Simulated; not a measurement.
# EuN: a single-point run

Aim: a sound single-point run of EuN. The structure is shown as the input types it.

Computed with an electronic-structure code (DFT, PBE, PAW with the program's default frozen-core files, scalar-relativistic, unless a step's input says otherwise).

### Step 1. The structure to begin with

The structure is cubic, space group Fm-3m (No. 225). The conventional cell has a = 9.475 Å, b = 9.475 Å, c = 9.475 Å, α = 90.00°, β = 90.00°, γ = 90.00°.

Coordinates:

```cif
data_structure
_symmetry_space_group_name_H-M 'P 1'
_symmetry_Int_Tables_number 1
_cell_length_a 6.6999
_cell_length_b 6.6999
_cell_length_c 6.6999
_cell_angle_alpha 60.000
_cell_angle_beta 60.000
_cell_angle_gamma 60.000
_cell_volume 212.66
loop_
_atom_site_label
_atom_site_type_symbol
_atom_site_fract_x
_atom_site_fract_y
_atom_site_fract_z
_atom_site_occupancy
Eu1 Eu 0.00000 0.00000 0.00000 1
N1 N 0.50000 0.50000 0.50000 1
```

### Step 2. Running it

input.yaml reads:

```yaml
crystal:
  lattice:
    - [0.0, 4.73754333, 4.73754333]
    - [4.73754333, 0.0, 4.73754333]
    - [4.73754333, 4.73754333, 0.0]
  atoms:
    - { symbol: Eu, position: [0.0, 0.0, 0.0], spin: 7.0 }
    - { symbol: "N", position: [0.5, 0.5, 0.5] }
magnetization:
  spin_polarized: true
kpoints:
  mp_grid: { grid: [11, 11, 11] }
  band_path:
    path:
      - [0.0, 0.0, 0.0]
      - [0.5, 0.0, 0.5]
      - [0.625, 0.25, 0.625]
      - [0.375, 0.375, 0.75]
      - [0.0, 0.0, 0.0]
      - [0.5, 0.5, 0.5]
      - [0.5, 0.25, 0.75]
      - [0.5, 0.0, 0.5]
    npoints: 14
scf:
  occupations: { method: fermi_dirac, width: 0.03 }
  max_iter: 75
hamiltonian:
  xc: pbe
  pseudopotentials: { kind: paw }
output:
  forces: true
  stress: true
  eigenvalues: true
  efg: { contact_densities: true }
  populations: true
```

Started as:

```sh
$ dft run input.yaml --threads 1 --pin off --max-ram 3072MiB --backend cpu --events-out ev --progress --plain --runs-dir out
```

What happens when this is run?

This run ends as converged, with warnings (gradients without spin orbit). Convergence says nothing about whether the input makes sense.

The atoms are pulled far apart, so the bonds are broken and near-degenerate levels make the SCF hard. The shortest distance in the input is 4.74 Å, between atoms 1 (Eu) and 2 (N).

Fix: restore the intended geometry.

Timing: of two timed runs behind this (inputs of 2 atoms), the shorter took 7.9 s of wall time and the longer 87 s, on one thread of Arm Neoverse V2. The hosts were shared with other jobs. The program was a development build.
